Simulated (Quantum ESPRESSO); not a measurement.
Input of a Quantum ESPRESSO 7.5 run:

File pw.in:

```
&CONTROL
  calculation = 'scf'
  prefix = 'pwscf'
  outdir = './tmp'
  pseudo_dir = './pseudo'
  tprnfor = .true.
  tstress = .true.
  disk_io = 'low'
/
&SYSTEM
  ibrav = 0
  nat = 5
  ntyp = 3
  ecutwfc = 84
  nbnd = 56
  occupations = 'smearing'
  smearing = 'fd'
  degauss = 0.00367493
  noncolin = .true.
  lspinorb = .true.
/
&ELECTRONS
  conv_thr = 1d-09
  electron_maxstep = 120
  mixing_beta = 0.5
/
ATOMIC_SPECIES
Nb    92.9064 Nb.upf
K     39.0983 K.upf
O     15.9990 O.upf
CELL_PARAMETERS angstrom
   3.9960000000    0.0000000000    0.0000000000
   0.0000000000    3.9960000000    0.0000000000
   0.0000000000    0.0000000000    4.0630000000
ATOMIC_POSITIONS crystal
Nb     0.5000000000    0.5000000000    0.5000000000
K      0.0000000000    0.0000000000    0.0180000000
O      0.0000000000    0.5000000000    0.5400000000
O      0.5000000000    0.0000000000    0.5400000000
O      0.5000000000    0.5000000000    0.0440000000
K_POINTS automatic
4 4 4 1 1 1
```

Contents of scf2.in:

```
&CONTROL
  calculation = 'scf'
  prefix = 'pwscf'
  outdir = './tmp'
  pseudo_dir = './pseudo'
  tprnfor = .true.
  tstress = .true.
  disk_io = 'low'
/
&SYSTEM
  ibrav = 0
  nat = 5
  ntyp = 3
  ecutwfc = 84
  nbnd = 56
  occupations = 'fixed'
  noncolin = .true.
  lspinorb = .true.
/
&ELECTRONS
  conv_thr = 1d-13
  electron_maxstep = 120
  mixing_beta = 0.5
  startingpot = 'file'
  startingwfc = 'file'
/
ATOMIC_SPECIES
Nb    92.9064 Nb.upf
K     39.0983 K.upf
O     15.9990 O.upf
CELL_PARAMETERS angstrom
   3.9960000000    0.0000000000    0.0000000000
   0.0000000000    3.9960000000    0.0000000000
   0.0000000000    0.0000000000    4.0630000000
ATOMIC_POSITIONS crystal
Nb     0.5000000000    0.5000000000    0.5000000000
K      0.0000000000    0.0000000000    0.0180000000
O      0.0000000000    0.5000000000    0.5400000000
O      0.5000000000    0.0000000000    0.5400000000
O      0.5000000000    0.5000000000    0.0440000000
K_POINTS automatic
4 4 4 1 1 1
```

The input ph.in:

```
dielectric of KNbO3
&INPUTPH
  prefix = 'pwscf'
  outdir = './tmp'
  tr2_ph = 1d-16
  fildyn = 'dyn'
  niter_ph = 60
  alpha_mix(1) = 0.7
  epsil = .true.
  trans = .false.
  zeu = .true.
/
0.0000000000 0.0000000000 0.0000000000
```

Potentials or basis: PseudoDojo 0.4 FR PBE standard.

Run with:

```bash
$ OMP_NUM_THREADS=1 pw.x -in pw.in > pw.out
$ OMP_NUM_THREADS=1 pw.x -in scf2.in > scf2.out
$ OMP_NUM_THREADS=1 ph.x -in ph.in > ph.out
```

Q: Estimate the electronic dielectric tensor (diagonal).

A: 6.10, 6.10, 4.72.

Q: Estimate the Born charges (mean of the diagonal).

A: Nb +8.38; K +1.16; O -3.35, -2.75 e.

Q: Predict the pressure.

A: 3.1 GPa.

Q: Predict the largest force.

A: 0.278 eV/Å.

Born effective charge tensors (e):
atom 1, Nb
```
9.06 0.00 0.00
0.00 9.06 0.00
0.00 0.00 7.04
```
atom 2, K
```
1.14 0.00 0.00
0.00 1.14 0.00
0.00 0.00 1.19
```
atom 3, O
```
-6.95  0.00  0.00
 0.00 -1.68  0.00
 0.00  0.00 -1.42
```
atom 4, O
```
-1.68  0.00  0.00
 0.00 -6.95  0.00
 0.00  0.00 -1.42
```
atom 5, O
```
-1.55  0.00  0.00
 0.00 -1.55  0.00
 0.00  0.00 -5.16
```

Caveat: the cell is more than 3 GPa from zero pressure, which shifts response properties; the Born charges break their sum rule by 0.09 e, a sign of too thin a mesh.

Cost: the Quantum ESPRESSO run behind this (5 atoms in its input) took 19 min of wall time on one thread of Arm Neoverse V1. The host was shared with other jobs.
